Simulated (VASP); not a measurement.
# SnSe: the band gap up a ladder of functionals

Which functional reproduces the measured band gap of SnSe, and what does it cost? The levels: LDA, PBEsol, PBE, r2SCAN, TB-mBJ, LAK, HSE06, HSEsol, r2SCANh, PBE + SOC and TB-mBJ + SOC. LASPH is on for some levels and off for others; the table marks which. The start is a cell from a database of measured crystal structures.

Program: VASP 6.6.1. Level of theory: LDA; plane waves and PAW (Sn_d, Se), in the first sound run; inputs show where later runs differ. Results are calculated unless marked as measured.

Experimental background.

For SnSe, orthorhombic Pnma layered (pristine undoped p-type crystal polished to about 20 um, 295 K), “Giant Room‐Temperature Power Factor in p‐Type Thermoelectric SnSe under High Pressure” (2022, pmc:9284162) gives, by near-infrared absorption spectroscopy: band gap (indirect optical gap from absorption edge) 0.83 eV [indirect gap from room-temperature absorption edge of a polished piece about 20 µm thick].

The database entry behind the starting cell differs from later determinations by our own check (a about 1 % short), so it need not match the best structure at ambient conditions.

### 1. Starting point

It takes space group Pnma (No. 62, orthorhombic). Conventional cell: a = 11.370 Å, b = 4.186 Å, c = 4.439 Å, α = 90.00°, β = 90.00°, γ = 90.00°. Sn has 5 Se at 2.72 to 3.34 Å nearest. Nearest to Se lie 5 Sn at 2.72 to 3.34 Å. Farther neighbours and most contacts between anions are not listed.

### 2. Bands with LDA, k 2×4×3

Levels along the symmetry lines show where the bands peak and cross; KPOINTS_OPT computes them in the converged potential. LDA, the lowest rung, knows the local density alone.

Input file INCAR:

```
SYSTEM = SnSe
PREC = Accurate
ENCUT = 400
EDIFF = 1E-06
NELM = 100
ISMEAR = 0
SIGMA = 0.02
LREAL = .FALSE.
ALGO = Normal
GGA = CA
NBANDS = 61
LORBIT = 11
LWAVE = .FALSE.
LCHARG = .FALSE.
KPAR = 2
NCORE = 4
```

Input file POSCAR:

```
SnSe
1.0
   11.3700000000      0.0000000000      0.0000000000
    0.0000000000      4.1860000000      0.0000000000
    0.0000000000      0.0000000000      4.4390000000
Sn Se
4 4
Direct
    0.1187000000      0.2500000000      0.0988000000
    0.3813000000      0.7500000000      0.5988000000
    0.6187000000      0.2500000000      0.4012000000
    0.8813000000      0.7500000000      0.9012000000
    0.8555000000      0.2500000000      0.4828000000
    0.6445000000      0.7500000000      0.9828000000
    0.3555000000      0.2500000000      0.0172000000
    0.1445000000      0.7500000000      0.5172000000
```

Input file KPOINTS:

```
Automatic mesh
0
Gamma
2 4 3
0 0 0
```

Input file KPOINTS_OPT:

```
Line mode
12
Line-mode
Reciprocal
  0.00000000   0.00000000   0.00000000 GAMMA
  0.00000000   0.50000000   0.00000000 X

  0.00000000   0.50000000   0.00000000 X
  0.00000000   0.50000000   0.50000000 S

  0.00000000   0.50000000   0.50000000 S
  0.00000000   0.00000000   0.50000000 Y

  0.00000000   0.00000000   0.50000000 Y
  0.00000000   0.00000000   0.00000000 GAMMA

  0.00000000   0.00000000   0.00000000 GAMMA
  0.50000000   0.00000000   0.00000000 Z

  0.50000000   0.00000000   0.00000000 Z
  0.50000000   0.50000000   0.00000000 U

  0.50000000   0.50000000   0.00000000 U
  0.50000000   0.50000000   0.50000000 R

  0.50000000   0.50000000   0.50000000 R
  0.50000000   0.00000000   0.50000000 T

  0.50000000   0.00000000   0.50000000 T
  0.50000000   0.00000000   0.00000000 Z

  0.00000000   0.00000000   0.50000000 Y
  0.50000000   0.00000000   0.50000000 T

  0.50000000   0.50000000   0.00000000 U
  0.00000000   0.50000000   0.00000000 X

  0.00000000   0.50000000   0.50000000 S
  0.50000000   0.50000000   0.50000000 R
```

The projector-augmented-wave data sets are Sn_d and Se (PBE family, release 64).

Command:

```console
$ mpirun -np 8 vasp_std
```

Numbers of over 12 decimals in the logs are rounded to 6 here.

The log of the run:

```text
[banner, memory and clock lines left out]
running    8 mpi-ranks, on    1 nodes
 distrk:  each k-point on    4 cores,    2 groups
 distr:  one band on    4 cores,    1 groups

 POSCAR found type information on POSCAR SnSe
 POSCAR found :  2 types and       8 ions
|                                                                             |
|               ----> ADVICE to this user running VASP <----                  |
|                                                                             |
|     You enforced a specific xc type in the INCAR file but a different       |
|     [... a line on the potential file left out ...]
|     I HOPE YOU KNOW WHAT YOU ARE DOING!                                     |
|                                                                             |

 LDA part: xc-table for (Slater(with rela. corr.)+CA(PZ))
 , standard interpolation
 POSCAR, INCAR and KPOINTS ok, starting setup
 FFT: planning ... GRIDC
 FFT: planning ... GRID_SOFT
 FFT: planning ... GRID
 WAVECAR not read
 entering main loop
       N       E                     dE             d eps       ncg     rms          rms(c)
DAV:   1     0.786360274381E+03    0.78636E+03   -0.30327E+04  1607   0.144E+03
DAV:   2     0.102431981891E+03   -0.68393E+03   -0.64403E+03  1472   0.453E+02
DAV:   3    -0.300689869618E+02   -0.13250E+03   -0.12640E+03  1663   0.163E+02
DAV:   4    -0.387752651989E+02   -0.87063E+01   -0.85978E+01  1712   0.443E+01
DAV:   5    -0.389977699765E+02   -0.22250E+00   -0.22233E+00  1696   0.782E+00    0.633E+00
DAV:   6    -0.382092212070E+02    0.78855E+00   -0.83298E-01  1991   0.587E+00    0.381E+00
DAV:   7    -0.381812612696E+02    0.27960E-01   -0.49583E-01  1979   0.246E+00    0.141E+00
DAV:   8    -0.381726537149E+02    0.86076E-02   -0.40938E-02  1929   0.119E+00    0.368E-01
DAV:   9    -0.381721703231E+02    0.48339E-03   -0.56256E-03  1747   0.442E-01    0.101E-01
DAV:  10    -0.381721203556E+02    0.49967E-04   -0.74473E-04  1932   0.152E-01    0.479E-02
DAV:  11    -0.381721446051E+02   -0.24250E-04   -0.17030E-04  1995   0.640E-02    0.250E-02
DAV:  12    -0.381721286365E+02    0.15969E-04   -0.36717E-05  1972   0.391E-02    0.666E-03
DAV:  13    -0.381721292268E+02   -0.59029E-06   -0.61428E-06  1416   0.817E-03
   1 F= -.38172129E+02 E0= -.38172129E+02  d E =-.512021E-28
 Start KPOINTS_OPT (optional k-point list driver)
k-point batch [1-12\144]
       N       E                     dE             ncg
DAV:   1     0.227252451652E+04   -0.76582E+04     1625
DAV:   2    -0.590895285958E+04   -0.81815E+04     1464
DAV:   3    -0.749377553404E+04   -0.15848E+04     1634
DAV:   4    -0.759951303544E+04   -0.10574E+03     1728
DAV:   5    -0.760228145882E+04   -0.27684E+01     1720
DAV:   6    -0.760237652695E+04   -0.95068E-01     1970
DAV:   7    -0.760237938297E+04   -0.28560E-02     2064
DAV:   8    -0.760237941279E+04   -0.29821E-04     1971
DAV:   9    -0.760237941359E+04   -0.80121E-06     1160
[...]
k-point batch [133-144\144]
       N       E                     dE             ncg
DAV:   1     0.208155185946E+04   -0.25380E+05     1593
DAV:   2    -0.626571376524E+04   -0.83473E+04     1472
DAV:   3    -0.781412909506E+04   -0.15484E+04     1811
DAV:   4    -0.790465802694E+04   -0.90529E+02     1752
DAV:   5    -0.790691709376E+04   -0.22591E+01     1696
DAV:   6    -0.790700513398E+04   -0.88040E-01     2031
DAV:   7    -0.790700721269E+04   -0.20787E-02     1960
DAV:   8    -0.790700724438E+04   -0.31694E-04     2079
DAV:   9    -0.790700724517E+04   -0.78231E-06     1112
```

It took 48 s on 8 MPI ranks of Intel Xeon 6975P-C (Granite Rapids), shared host; peak memory 1.5 GiB.

The logs omit lines about the potential files and the build; timing stands in the text.

Parts of OUTCAR (step 2):

```text
ion  position               nearest neighbor table
   1  0.119  0.250  0.099-   7 2.72   8 2.81   8 2.81   4 3.53   4 3.53
   2  0.381  0.750  0.599-   8 2.72   7 2.81   7 2.81   3 3.53   3 3.53
   3  0.619  0.250  0.401-   5 2.72   6 2.81   6 2.81   2 3.53   2 3.53
   4  0.881  0.750  0.901-   6 2.72   5 2.81   5 2.81   1 3.53   1 3.53
   5  0.855  0.250  0.483-   3 2.72   4 2.81   4 2.81
   6  0.645  0.750  0.983-   4 2.72   3 2.81   3 2.81
   7  0.355  0.250  0.017-   1 2.72   2 2.81   2 2.81
   8  0.145  0.750  0.517-   2 2.72   1 2.81   1 2.81

  LATTYP: Found a simple orthorhombic cell.
 ALAT       =     4.1860000000
 B/A-ratio  =     1.0604395604
 C/A-ratio  =     2.7161968466

 Subroutine GETGRP returns: Found  8 space group operations
 (whereof  2 operations were pure point group operations)

The static configuration has the point symmetry S_2 .
 The point group associated with its full space group is D_2h.

 Found     12 irreducible k-points:

   k-points           NKPTS =     12   k-points in BZ     NKDIM =     12   number of bands    NBANDS=     61

   dimension x,y,z NGX =    80 NGY =   28 NGZ =   30
   dimension x,y,z NGXF=   160 NGYF=   56 NGZF=   60

   ENCUT  =  400.0 eV  29.40 Ry    5.42 a.u.  18.54  6.83  7.24*2*pi/ulx,y,z

   NELECT =      80.0000    total number of electrons

 k-points in reciprocal lattice and weights: Automatic mesh
   0.00000000  0.00000000  0.00000000       0.042
   0.50000000  0.00000000  0.00000000       0.042
   0.00000000  0.25000000  0.00000000       0.083
   0.50000000  0.25000000  0.00000000       0.083
   0.00000000  0.50000000  0.00000000       0.042
   0.50000000  0.50000000  0.00000000       0.042
   0.00000000  0.00000000  0.33333333       0.083
   0.50000000  0.00000000  0.33333333       0.083
   0.00000000  0.25000000  0.33333333       0.167
   0.50000000  0.25000000  0.33333333       0.167
   0.00000000  0.50000000  0.33333333       0.083
   0.50000000  0.50000000  0.33333333       0.083

 average (electrostatic) potential at core
       1-101.1847       2-101.1847       3-101.1847       4-101.1847       5 -52.4540
       6 -52.4540       7 -52.4540       8 -52.4540

 E-fermi :   5.4092

 k-point     1 :       0.0000    0.0000    0.0000
  band No.  band energies     occupation
    ...
     36       3.4970      2.00000
     37       3.7182      2.00000
     38       4.1350      2.00000
     39       4.5651      2.00000
     40       4.7258      2.00000
     41       5.9246      0.00000
     42       8.0291      0.00000
     43       8.1916      0.00000
     44       8.2374      0.00000
     45       8.4546      0.00000
    ...

 k-point     2 :       0.5000    0.0000    0.0000
  band No.  band energies     occupation
    ...
     36       3.1806      2.00000
     37       3.4172      2.00000
     38       3.4172      2.00000
     39       4.6970      2.00000
     40       4.6970      2.00000
     41       7.7733      0.00000
     42       7.7733      0.00000
     43       7.9676      0.00000
     44       7.9676      0.00000
     45       8.8587      0.00000
    ...

 k-point     3 :       0.0000    0.2500    0.0000
  band No.  band energies     occupation
    ...
     36       3.6291      2.00000
     37       3.7804      2.00000
     38       4.4074      2.00000
     39       4.5644      2.00000
     40       4.9683      2.00000
     41       6.1547      0.00000
     42       6.3614      0.00000
     43       7.4756      0.00000
     44       7.6860      0.00000
     45       7.6866      0.00000
    ...

  Total        0.5700716     -3.5728227     -3.5940211      0.0000000      0.0000000      0.0000000
  in kB        4.3230988    -27.0942549    -27.2550118      0.0000000      0.0000000      0.0000000
  external PRESSURE =     -16.6753893 kB  Pullay stress =       0.0000000 kB

  energy-cutoff  :      400.00
  volume of cell :      211.27
      direct lattice vectors                 reciprocal lattice vectors
    11.370000000  0.000000000  0.000000000     0.087950748  0.000000000  0.000000000
     0.000000000  4.186000000  0.000000000     0.000000000  0.238891543  0.000000000
     0.000000000  0.000000000  4.439000000     0.000000000  0.000000000  0.225275963

 POSITION                                       TOTAL-FORCE (eV/Angst)
 -----------------------------------------------------------------------------------
      1.34962      1.04650      0.43857        -0.077080      0.000000      0.102378
      4.33538      3.13950      2.65807         0.077080      0.000000      0.102378
      7.03462      1.04650      1.78093        -0.077080      0.000000     -0.102378
     10.02038      3.13950      4.00043         0.077080     -0.000000     -0.102378
      9.72703      1.04650      2.14315         0.244584     -0.000000      0.103708
      7.32797      3.13950      4.36265        -0.244584     -0.000000      0.103708
      4.04203      1.04650      0.07635         0.244584     -0.000000     -0.103708
      1.64297      3.13950      2.29585        -0.244584     -0.000000     -0.103708
 -----------------------------------------------------------------------------------
    total drift:                                0.000000      0.000000     -0.000000

  FREE ENERGIE OF THE ION-ELECTRON SYSTEM (eV)
  ---------------------------------------------------
  free  energy   TOTEN  =       -38.1721292268 eV

  energy  without entropy=      -38.1721292268  energy(sigma->0) =      -38.17212923

 total charge
# of ion       s       p       d       tot
------------------------------------------
    1        1.335   0.771  10.003  12.108
    2        1.335   0.771  10.003  12.108
    3        1.335   0.771  10.003  12.108
    4        1.335   0.771  10.003  12.108
    5        1.480   2.308   0.026   3.814
    6        1.480   2.308   0.026   3.814
    7        1.480   2.308   0.026   3.814
    8        1.480   2.308   0.026   3.814
--------------------------------------------------
tot         11.262  12.316  40.112  63.690

[... 3 further parts left out ...]
```

Spin-orbit coupling is off here; it can split and shift levels that hold much weight on Sn by tenths of an eV or more. The PAW data sets were made with PBE, though LDA sets exist; this is a small mismatch.

Numbers from this step:

* SCF cycles: 13
* electrons: 80
* bands: 61
* irreducible k-points: 12
* symmetry operations: 8
* free energy (TOTEN): -38.17 eV
* Fermi energy: 5.409 eV
* pressure: -1.668 GPa
* metallic, judged on the points sampled: no
* least gap on mesh and path: 0.4785 eV
* least direct gap on mesh and path: 0.6284 eV
* valence top at k: 0, 0, 0.3333
* conduction bottom at k: 0, 0.3182, 0
* least direct gap at k: 0, 0.3182, 0

Electronic bands along the path, in eV, zero at the valence-band top; v1 is the highest filled band, c1 the lowest empty one:

```
          point     v4     v3     v2     v1    c1    c2    c3    c4
              Γ  -1.54  -1.12  -0.69  -0.53  0.67  2.77  2.94  2.98
0.45 of the way  -1.52  -0.80  -0.68  -0.40  1.04  1.12  2.36  2.58
              X  -1.00  -1.00  -0.81  -0.81  0.95  0.95  1.36  1.36
0.55 of the way  -2.08  -2.08  -0.98  -0.98  1.45  1.45  3.06  3.06
              S  -2.31  -2.31  -1.45  -1.45  2.70  2.70  3.03  3.03
0.55 of the way  -1.34  -1.34  -0.80  -0.80  1.34  1.34  2.63  2.63
              Y  -0.88  -0.88  -0.34  -0.34  1.15  1.15  1.49  1.49
0.55 of the way  -1.25  -1.17  -0.55  -0.39  0.95  1.45  2.16  2.24
              Γ  -1.54  -1.12  -0.69  -0.53  0.67  2.77  2.94  2.98
0.55 of the way  -1.80  -1.64  -0.64  -0.53  1.60  2.58  2.69  3.12
              Z  -1.84  -1.84  -0.56  -0.56  2.52  2.52  2.71  2.71
0.55 of the way  -1.59  -1.59  -0.47  -0.47  1.37  1.37  2.24  2.24
              U  -1.06  -1.06  -1.06  -1.06  1.42  1.42  1.42  1.42
0.45 of the way  -1.44  -1.44  -1.44  -1.44  2.22  2.22  2.22  2.22
              R  -1.50  -1.50  -1.50  -1.50  2.47  2.47  2.47  2.47
0.45 of the way  -1.76  -1.76  -1.23  -1.23  2.37  2.37  3.12  3.12
              T  -0.57  -0.57  -0.33  -0.33  1.13  1.13  1.56  1.56
0.55 of the way  -1.34  -1.34  -0.63  -0.63  1.97  1.97  2.51  2.51
              Z  -1.84  -1.84  -0.56  -0.56  2.52  2.52  2.71  2.71
      jump to Y  -0.88  -0.88  -0.34  -0.34  1.15  1.15  1.49  1.49
0.55 of the way  -0.67  -0.67  -0.30  -0.30  1.07  1.07  1.53  1.53
              T  -0.57  -0.57  -0.33  -0.33  1.13  1.13  1.56  1.56
      jump to U  -1.06  -1.06  -1.06  -1.06  1.42  1.42  1.42  1.42
0.45 of the way  -1.11  -1.11  -0.91  -0.91  1.14  1.14  1.50  1.50
              X  -1.00  -1.00  -0.81  -0.81  0.95  0.95  1.36  1.36
      jump to S  -2.31  -2.31  -1.45  -1.45  2.70  2.70  3.03  3.03
```

Of the projections kept (Sn, Se), the largest for each band there, as a share of the weight inside these atoms' spheres; weight between the spheres isn't counted:

```
point       v4       v3       v2       v1       c1       c2       c3       c4
    Γ  Se 0.83  Se 0.58  Se 0.75  Se 0.70  Sn 0.87  Sn 0.70  Sn 0.61  Sn 0.58
    X  Se 0.55  Se 0.55  Se 0.51  Se 0.51  Sn 0.68  Sn 0.68  Sn 0.60  Sn 0.60
    S  Se 0.56  Se 0.56  Se 0.68  Se 0.68  Sn 0.63  Sn 0.63  Se 0.53  Se 0.53
    Y  Sn 0.52  Sn 0.52  Sn 0.52  Sn 0.52  Sn 0.69  Sn 0.69  Sn 0.82  Sn 0.82
    Γ  Se 0.83  Se 0.58  Se 0.75  Se 0.70  Sn 0.87  Sn 0.70  Sn 0.61  Sn 0.58
    Z  Se 0.80  Se 0.80  Se 0.74  Se 0.74  Sn 0.61  Sn 0.61  Sn 0.68  Sn 0.68
```

Force by atom:

```
atom  x (eV/Å)  y (eV/Å)  z (eV/Å)   size
 Sn1    -0.077     0.000     0.102  0.128
 Sn2     0.077     0.000     0.102  0.128
 Sn3    -0.077     0.000    -0.102  0.128
 Sn4     0.077     0.000    -0.102  0.128
 Se5     0.245     0.000     0.104  0.266
 Se6    -0.245     0.000     0.104  0.266
 Se7     0.245     0.000    -0.104  0.266
 Se8    -0.245     0.000    -0.104  0.266
```

The gap is 0.48 eV, indirect.

[end of part 1 of 7]

[Lines on the potential files, build, host, timing and source positions are cut from VASP's logs without a mark.]

[Logs are printed without paths, hosts, clocks, repeated set-up lines and the standing remarks that a program may print on its own settings, such as how far it seeks lower states.]

[Hosts, paths, dates, database ids (printed as entryN), source tags and the programs' standing remarks are cut or masked in the printed files.]

[A measured line is paired with the nearest computed mode of its activity, which favours agreement.]

[In band tables of VASP the shares of atoms and orbitals are scaled to a sum of 1 inside the atoms' spheres.]
